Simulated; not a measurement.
Runs of the program on Si. The structure is cubic, space group Fd-3m (No. 227). Conventional cell: a = 5.444 Å, b = 5.444 Å, c = 5.444 Å, α = 90.00°, β = 90.00°, γ = 90.00°. Si (site symmetry -43m) is surrounded by 4 Si at 2.36 Å.

```csv
task,level,cell,k mesh,screening (1/Å),share of exact exchange,mesh quality,gap on the mesh (eV),pressure (GPa)
single point,HSE06 form with a typed share of exact exchange,as given,4 × 4 × 4,0.2,0.15,coarse,(b),(d)
single point,HSE06 form with a typed share of exact exchange,as given,4 × 4 × 4,0.2,0.05,coarse,0.83,(c)
relaxation of the atoms,PBE,atoms relaxed from: strained by -2 %,8 × 8 × 8,-,-,not flagged,0.38,3.3
single point,HSE06 form with a typed share of exact exchange,as given,4 × 4 × 4,0.2,0.2,coarse,1.21,(a)
single point,HSE06 form with a typed share of exact exchange,as given,4 × 4 × 4,0.2,0.25,coarse,1.34,0.4
relaxation of the atoms,PBE,atoms relaxed from: strained by -4 %,8 × 8 × 8,-,-,not flagged,0.12,5.5
single point,HSE06 form with a typed share of exact exchange,as given,4 × 4 × 4,0.2,0.3,coarse,1.48,0.1
single point,HSE06 form with a typed share of exact exchange,as given,4 × 4 × 4,0.2,0.1,coarse,0.95,1.3
```

Alike in all rows: potentials or basis built-in PAW; no spin polarisation; cutoff (eV) 420; smearing fermi-dirac 0.05 eV.

Problem. Estimate the missing entries.

Solution. (a) 0.7; (b) 1.08; (c) 1.6; (d) 1.0.

Caveats: some runs use coarse meshes; the thresholds are loose for stress; the PAW data sets come from PBE, with cores solved anew for the run's functional, which leaves a small shift of forces and pressure (some runs); the relaxation stopped at its first step, so nothing moved (some runs).

A k mesh can miss the band edges.

Timing: 8 timed runs behind this (inputs of 2 atoms) took 0.38 to 2.3 s of wall time each (median 2.3 s), on 2 threads of AMD EPYC 9R45 (Zen 5) or Intel Xeon 6975P-C (Granite Rapids). Launch command: `dft run input.yaml --threads 2 --pin off --max-ram 5632MiB --backend cpu --events-out ev --progress --plain --runs-dir out`. The hosts were shared, so the times are rough. The program was a development build.
